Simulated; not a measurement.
Wanted: the native input for a run.

```yaml
Task: relaxation of cell and atoms
Functional: PBEsol
Potentials_or_basis: built-in PAW
Cutoff: "420 eV (not typed: the program's choice for these potentials)"
k_mesh: 7 × 7 × 7
Occupations: fermi-dirac, width 0.05 eV
Spin: no spin polarisation
Target_pressure: 30 GPa
Target_pressure_GPa: 30
```

The system is Ge.

```
Ge
1.0
     0.00000    2.88574    5.11566
     2.63050    0.00000    5.11566
     2.63050    2.88574    0.00000
Ge
4
Direct
  0.72649 0.27351 0.72649
  0.27351 0.72649 0.27351
  0.21813 0.21813 0.78187
  0.78187 0.78187 0.21813
```

This isn't the form of Ge at room conditions, which is diamond.

One way to write it, as run:

input.yaml

```yaml
crystal:
  lattice:
    - [0.0, 2.88574, 5.115665]
    - [2.630497, 0.0, 5.115665]
    - [2.630497, 2.88574, 0.0]
  atoms:
    - { symbol: Ge, position: [0.72649, 0.27351, 0.72649] }
    - { symbol: Ge, position: [0.27351, 0.72649, 0.27351] }
    - { symbol: Ge, position: [0.218133, 0.218133, 0.781867] }
    - { symbol: Ge, position: [0.781867, 0.781867, 0.218133] }
hamiltonian:
  xc: pbesol
  pseudopotentials: { kind: paw }
kpoints:
  mp_grid: { grid: [7, 7, 7] }
scf:
  occupations: { method: fermi_dirac, width: 0.05 }
output:
  forces: true
  stress: true
  eigenvalues: true
relax:
  f_tol: 0.01
  max_steps: 40
  cell: { stress_tol: 0.05, p_target: 30.0 }
```

Potentials or basis: built-in PAW.

Launch:

```sh
$ dft run input.yaml --threads 2 --pin off --max-ram 5632MiB --backend cpu --events-out ev --progress --plain --runs-dir out
```

It gave:

* Relaxed volume: 14.63 Å³/atom
* Relaxed cell: a = 5.267 Å, b = 5.167 Å, c = 3.589 Å, α = 71.38°, β = 68.39°, γ = 40.22°
* Space group after relaxing (to 0.05 Å): Fmmm (No. 69)
* Energy change on relaxing (the enthalpy is what falls): +269.3 meV/atom
* Ionic steps: 10
* Pressure after relaxing: 30.0 GPa
* Largest force after relaxing: 0.005 eV/Å
* Band gap on the k mesh: none (metal or under the smearing width)

Caveat: the volume moved by over 15 %; the plane-wave basis is chosen anew once the cell has moved, so the energies of steps on either side of that aren't comparable; the PAW data sets come from PBE, with cores solved anew for the run's functional, which leaves a small shift of forces and pressure.

It took 54 s on 2 threads of Arm Neoverse V1 (shared host), peak memory 0.44 GiB.
